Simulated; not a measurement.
**AlCu3: enthalpy under pressure, worked through**

Level of theory: DFT PBE, scalar-relativistic, plane waves, PAW. Settings: 420 eV cutoff, 12×12×12 k-mesh, Gaussian smearing of 0.10 eV, no spin polarisation.

Starting point, cell and atoms relaxed:

```xyz
4
Lattice="0.0000 2.9272 2.9272 2.9272 0.0000 2.9272 2.9272 2.9272 0.0000" Properties=species:S:1:pos:R:3 pbc="T T T"
Al    0.0000    0.0000    0.0000
Cu    2.9272    2.9272    2.9272
Cu    1.4636    1.4636    1.4636
Cu    4.3908    4.3908    4.3908
```

Cell and atoms were relaxed at each target pressure within the start's symmetry (Fm-3m), at zero temperature; other phases can be more stable under pressure. H = E + PV with P the target; E is the free energy at the smearing used, whose derivative the pressure is, per atom and counted from zero pressure. The mesh named is that at zero pressure; some other pressures ran on another.

| P (GPa) | V (Å³/atom) | E − E0 (meV) | H − H0 (meV) |
| --- | --- | --- | --- |
| 0 | 12.541 | 0.0 | 0.0 |
| 2 | 12.358 | 1.1 | 155.4 |
| 5 | 12.109 | 6.6 | 384.4 |
| 10 | 11.755 | 23.0 | 756.7 |
| 20 | 11.179 | 76.1 | 1471.6 |
| 40 | 10.353 | 228.8 | 2813.4 |

Question: Thermodynamics gives dH/dP = V along a relaxed path. Integrate V over P by the trapezoid rule and compare with the computed enthalpies.

Answer: With 1 eV/Å³ = 160.22 GPa, each step adds the mean volume times ΔP / 160.22:
```csv
P (GPa),∫V dP (meV),H − H0 (meV),difference (meV)
2,155.4,155.4,0.0
5,384.5,384.4,0.0
10,756.8,756.7,0.1
20,1472.6,1471.6,0.9
40,2816.5,2813.4,3.0
```

V(P) curves upward, so the trapezoid rule runs high; integrating a smooth curve through the same points puts that excess at about 4.5 meV at 40 GPa, against the 3.0 meV found.

Question: At 40 GPa, how much of the enthalpy change is stored energy and how much is the PV term?

Answer: E rises by 229 meV/atom and PV is 40 × 10.353 / 160.22 = 2585 meV/atom, so PV makes 92 % of ΔH. So between rival structures at high pressure a small difference in volume can outweigh the difference in energy: 1 % of this volume is worth 25.8 meV/atom at this pressure.

Question: What bulk modulus do the lowest pressures give?

Answer: From the pressures that the runs reached, -2.00 GPa (12.737 Å³) and 2.00 GPa (12.358 Å³), B = −ΔP/Δln V = 4.00 / 0.0302 = 132 GPa, a mean over that range.

Run times: 7 of the runs behind this (inputs of 4 atoms) took 19 to 33 s of wall time each (median 26 s), on one thread of Arm Neoverse V2 or Intel Xeon 6975P-C (Granite Rapids). Among them: PBE cell relaxation, 19 s. Launch command: `dft run input.yaml --threads 1 --pin off --max-ram 2560MiB --backend cpu --events-out ev --progress --plain --runs-dir out`. The hosts were shared with other jobs. The program was a development build.
